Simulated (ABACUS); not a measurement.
## TaRu under changes of volume

One of the cells (16.185 Å³/atom); the others are scaled copies at fixed shape and fractional positions:

```
Ta Ru
1.0
     3.18700    0.00000    0.00000
     0.00000    3.18700    0.00000
     0.00000    0.00000    3.18700
Ta Ru
1 1
Direct
  0.50000 0.50000 0.50000
  0.00000 0.00000 0.00000
```

* Program: ABACUS 3.10.1
* Functional: PBE
* Potentials or basis: PseudoDojo NC SR 0.4.1 PBE standard
* Cutoff: 1143 eV
* Density cutoff: 4572 eV
* Basis: plane waves
* k mesh: 8 × 8 × 8
* Occupations: fermi-dirac, width 0.05 eV
* Spin: no spin polarisation

```tsv
volume (Å³/atom)	energy over the lowest point (meV/atom)	pressure (GPa)
15.214	32.98	14.4
15.538	10.47	8.1
15.861	0.00	2.5
16.185	0.33	-2.6
16.509	10.35	-7.1
16.833	?	?
17.156	55.52	-14.9
```

Task: What does the run at 16.833 Å³/atom give?

Result: Energy over the lowest point 29.04 meV/atom; pressure -11.2 GPa.

Worked out: A Birch-Murnaghan fit of order 3 (a polynomial in V^(-2/3)) to the other rows has its minimum at 16.01 Å³/atom with B0 = V·E''(V) = 251 GPa and B' = 4.4. It gives 29.07 meV/atom at 16.833 Å³/atom, against the run's 29.04, and -dE/dV = -11.3 GPa, against -11.2.

Energies are extrapolated to zero smearing.

Timing: 7 timed runs behind this (PBE equation of state; inputs of 2 atoms) took 8.7 to 10 s of wall time each (median 9.9 s), on 4 MPI ranks of Intel Xeon Platinum 8259CL (Skylake/Cascade Lake). Launch command: `OMP_NUM_THREADS=1 mpirun -np 4 abacus > log`. The hosts were shared, so the times are rough.
